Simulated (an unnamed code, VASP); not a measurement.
## Two plane-wave programs on Ti3C2

```
C Ti
1.0
     3.08351    0.00000    0.00000
    -1.54176    2.67040    0.00000
     0.00000    0.00000   29.48198
C Ti
4 6
Direct
  0.33333 0.66667 0.25439
  0.00000 0.00000 0.41813
  0.66667 0.33333 0.58187
  0.33333 0.66667 0.74561
  0.00000 0.00000 0.29302
  0.33333 0.66667 0.37950
  0.66667 0.33333 0.45676
  0.00000 0.00000 0.54324
  0.33333 0.66667 0.62050
  0.66667 0.33333 0.70698
```

Alike in both runs: task single point; functional PBE; k mesh 12 × 12 × 1; occupations gaussian, width 0.1 eV; no spin polarisation.

|  | VASP | unnamed code |
| --- | --- | --- |
| version | VASP 6.6.1 | unnamed code |
| potentials or method | VASP PAW PBE potentials, release 64 (C, Ti_sv) | scalar-relativistic, plane waves, PAW |
| plane-wave cutoff (eV) | 520 | 420 |
| valence electrons in the cell | 88 | 88 |

```tsv
	VASP	unnamed code	unnamed code less VASP
gap on the k mesh at the Fermi level (eV)	none	none	-
rms of the force components (eV/Å)	1.127	1.136	+0.0094
```

A gap of «none» marks a metal or a gap that the smearing closes.

How long it took:

|  | VASP | unnamed code |
| --- | --- | --- |
| wall time | not given | 42 s |
| run on | 1 core | 1 thread |
| processor | Intel Xeon Platinum 8259CL (Skylake/Cascade Lake) | AMD EPYC 7R43 (Zen 3) |
| launch command | `mpirun -np 1 vasp_std > vasp.out` | `dft run input.yaml --threads 1 --pin off --max-ram 2560MiB --backend cpu --events-out ev --progress --plain --runs-dir out` |

Each time is that of a single run on a shared host, so it is rough. A run may also have computed things that aren't shown. The unnamed code was a development build.
